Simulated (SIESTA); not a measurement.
Runs of SIESTA 5.4.2 on SiO2. Symmetry: P6_222, No. 180, hexagonal system. The conventional cell has a = 5.061 Å, b = 5.061 Å, c = 5.541 Å, α = 90.00°, β = 90.00°, γ = 120.00°. Around Si (site symmetry 222) lie 4 O at 1.61 Å. O (site symmetry 2) is surrounded by 2 Si at 1.61 Å. The cell comes from a database or a generator and needn't be the stable form of this composition.

```tsv
potentials or basis	gap on the mesh (eV)	pressure (GPa)	relaxed volume (Å³/atom)	largest force (eV/Å)
unnamed-code NC with PseudoDojo 0.4 standard (PBE files), DZP (energy shift 0.003 Ry)	5.46	0.0	14.15	0.01
PseudoDojo 0.4 stringent (PBE files), DZP (energy shift 0.003 Ry)	(a)	-0.1	(b)	-
PseudoDojo 0.5 standard (PBE files), DZP (energy shift 0.003 Ry)	5.54	0.0	14.06	0.01
PseudoDojo 0.4 standard (PBE files), DZP (energy shift 0.003 Ry)	5.54	0.0	14.06	0.01
SPMS 1.0 (PBE files) or PseudoDojo by element, DZP (energy shift 0.003 Ry)	5.54	0.0	14.06	0.01
SG15 1.2 (PBE files) or PseudoDojo by element, DZP (energy shift 0.003 Ry)	5.48	0.0	14.25	-
```

Alike in all rows: task relaxation of cell and atoms; level PBE; no spin polarisation; cell relaxed; k mesh 5 × 5 × 4; smearing fermi-dirac 0.05 eV; grid cutoff 800 Ry; energy shift 0.003 Ry.

Q: Estimate the missing entries.

A: (a) 5.52; (b) 14.09.

Caveats: an odd mesh through Γ misses points on the zone boundary, where band edges often lie; the basis of atomic orbitals isn't converged, which shifts pressures, moduli and gaps.

Time and hardware: 6 timed runs behind this (PBE cell relaxation; inputs of 9 atoms) took 5.3 to 7.1 min of wall time each (median 6 min), on one thread of Intel Xeon 6975P-C (Granite Rapids). The hosts were shared with other jobs, which can slow a run.
